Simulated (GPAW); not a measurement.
# As (R-3m) in GPAW: a series of runs, part 2 of 2

GPAW 26.7.0. The steps go on from the part before.

### Step 4. Relaxation of cell and atoms, PBE+D3(BJ)

run.py reads:

```python
import spglib
from ase import Atoms
from ase.calculators.mixing import SumCalculator
from ase.filters import FrechetCellFilter
from ase.io import read, write
from ase.optimize import LBFGS
from dftd3.ase import DFTD3
from gpaw import GPAW, PW

atoms = read('As.cif')
cell, positions, numbers = spglib.find_primitive(
    (atoms.cell[:], atoms.get_scaled_positions(), atoms.numbers), symprec=1e-4)
atoms = Atoms(numbers, cell=cell, scaled_positions=positions, pbc=True)

calc = GPAW(mode=PW(600),
            xc='PBE',
            kpts={'size': (6, 6, 6), 'gamma': True},
            occupations={'name': 'fermi-dirac', 'width': 0.05},
            nbands=13,
            convergence={'density': 1e-05, 'energy': 1e-05},
            maxiter=150,
            txt='gpaw.txt')
atoms.calc = SumCalculator([calc, DFTD3(method='pbe', damping='d3bj')])
opt = LBFGS(FrechetCellFilter(atoms), trajectory='relax.traj', logfile='-')
done = opt.run(fmax=0.02, steps=60)
calc.write('gs.gpw')
write('result.traj', atoms)
print('Converged:', done)
print('Cell:', atoms.cell.cellpar().round(4))
print('Volume:', round(atoms.get_volume(), 4))
print(atoms.get_scaled_positions().round(5))
```

As.cif reads:

```cif
data_As
_cell_length_a 3.76159380
_cell_length_b 3.76159380
_cell_length_c 10.54218598
_cell_angle_alpha 90.00000000
_cell_angle_beta 90.00000000
_cell_angle_gamma 120.00000000
_space_group_name_H-M_alt 'R-3m'
_space_group_name_Hall '-R 3 2"'
_space_group_IT_number 166
loop_
_space_group_symop_operation_xyz
'x,y,z'
'-x,-y,-z'
'-y,x-y,z'
'y,-x+y,-z'
'-x+y,-x,z'
'x-y,x,-z'
'y,x,-z'
'-y,-x,z'
'x-y,-y,-z'
'-x+y,y,z'
'-x,-x+y,-z'
'x,x-y,z'
'x+2/3,y+1/3,z+1/3'
'-x+2/3,-y+1/3,-z+1/3'
'-y+2/3,x-y+1/3,z+1/3'
'y+2/3,-x+y+1/3,-z+1/3'
'-x+y+2/3,-x+1/3,z+1/3'
'x-y+2/3,x+1/3,-z+1/3'
'y+2/3,x+1/3,-z+1/3'
'-y+2/3,-x+1/3,z+1/3'
'x-y+2/3,-y+1/3,-z+1/3'
'-x+y+2/3,y+1/3,z+1/3'
'-x+2/3,-x+y+1/3,-z+1/3'
'x+2/3,x-y+1/3,z+1/3'
'x+1/3,y+2/3,z+2/3'
'-x+1/3,-y+2/3,-z+2/3'
'-y+1/3,x-y+2/3,z+2/3'
'y+1/3,-x+y+2/3,-z+2/3'
'-x+y+1/3,-x+2/3,z+2/3'
'x-y+1/3,x+2/3,-z+2/3'
'y+1/3,x+2/3,-z+2/3'
'-y+1/3,-x+2/3,z+2/3'
'x-y+1/3,-y+2/3,-z+2/3'
'-x+y+1/3,y+2/3,z+2/3'
'-x+1/3,-x+y+2/3,-z+2/3'
'x+1/3,x-y+2/3,z+2/3'
loop_
_atom_site_label
_atom_site_type_symbol
_atom_site_symmetry_multiplicity
_atom_site_Wyckoff_symbol
_atom_site_fract_x
_atom_site_fract_y
_atom_site_fract_z
_atom_site_occupancy
As1 As 6 c 0.0000000000 0.0000000000 0.2260000000 1
```

Command:

```console
$ OMP_NUM_THREADS=1 python run.py
```

Results (log left out):

| Item | Value |
| --- | --- |
| Free energy | -10.2009 eV |
| Relaxed volume | 21.04 Å³/atom |
| Relaxed cell | a = 4.034 Å, b = 4.034 Å, c = 4.034 Å, α = 55.96°, β = 55.96°, γ = 55.96° |
| Space group after relaxing (to 0.05 Å) | R-3m (No. 166) |
| Energy gained by relaxing | 8.6 meV/atom |
| Ionic steps | 10 |
| Pressure after relaxing | 0.1 GPa |
| Largest force after relaxing | 0.016 eV/Å |
| Band gap on the k mesh | none (metal or under the smearing width) |
| Dispersion energy per atom | -0.430 eV |

Forces in eV/Å, atoms in the order of the input:
```
As   0.000  0.000  0.016
As   0.000  0.000 -0.016
```

Stress tensor (GPa, compression positive):
```
0.15 0.00 0.00
0.00 0.15 0.00
0.00 0.00 0.06
```

The path:
```
step  energy change (eV)  largest force (eV/Å)  pressure (GPa)  volume (Å³)
   1              0.0000                0.3785            0.59        43.06
   2             -0.0041                0.2679            0.16        43.13
   3             -0.0092                0.0113           -0.75        43.22
   4             -0.0102                0.0310           -0.82        43.14
   5             -0.0142                0.1284           -0.64        42.59
   6             -0.0159                0.1176           -0.19        42.16
   7             -0.0167                0.0602            0.17        41.97
   8             -0.0170                0.0123            0.29        41.97
   9             -0.0171                0.0080            0.25        42.01
  10             -0.0172                0.0163            0.12        42.09
```

Final structure:
```
As
1.0
     1.89281    1.09282    3.39101
    -1.89281    1.09282    3.39101
     0.00000   -2.18563    3.39101
As
2
Direct
  0.22924 0.22924 0.22924
  0.77076 0.77076 0.77076
```

Levels at points of the mesh, in eV from the Fermi level:
```csv
k point,band 1,band 2,band 3,band 4,band 5,band 6,band 7,band 8,band 9
"(0.00, 0.00, 0.00)",-15.15,-5.67,-2.43,-2.14,-2.14,1.95,3.03,3.03,6.54
"(0.50, 0.00, 0.00)",-12.35,-11.30,-2.71,-2.52,-0.36,-0.36,0.26,0.96,9.36
"(0.50, 0.50, 0.00)",-12.31,-9.63,-6.30,-4.37,-4.32,1.52,5.62,6.73,7.57
"(0.50, 0.50, 0.50)",-13.56,-10.32,-1.81,-1.81,-0.71,0.40,0.40,1.56,8.40
```

Caveat: the real-space grid changes only in steps as the cell moves; pairwise dispersion overbinds metals, which lowers pressure and volume.

### Step 5. Summary

| level | optimizer | max steps | eigensolver | gap on the mesh (eV) | pressure (GPa) | relaxed volume (Å³/atom) | largest force (eV/Å) |
| --- | --- | --- | --- | --- | --- | --- | --- |
| MS2 | LBFGS | 100 | - | none | 0.1 | 21.03 | 0.01 |
| revTPSS+D3(BJ) | FIRE | 60 | davidson | none | -0.1 | 19.94 | 0.01 |
| PBE+D3(BJ) | LBFGS | 60 | - | none | 0.1 | 21.04 | 0.02 |

Alike in all rows: task relaxation of cell and atoms; potentials or basis GPAW PAW data sets (gpaw-data 1.2.1), pw; no spin polarisation; cell relaxed; k mesh 6 × 6 × 6; cutoff (eV) 600; smearing fermi-dirac 0.05 eV.

Caveats: the real-space grid changes only in steps as the cell moves; the PAW data sets were made with another functional, which shifts forces and pressure a little (some runs); pairwise dispersion overbinds metals, which lowers pressure and volume (some runs).

Total energies depend on the potentials used, so only differences within one code and one set of settings carry meaning.
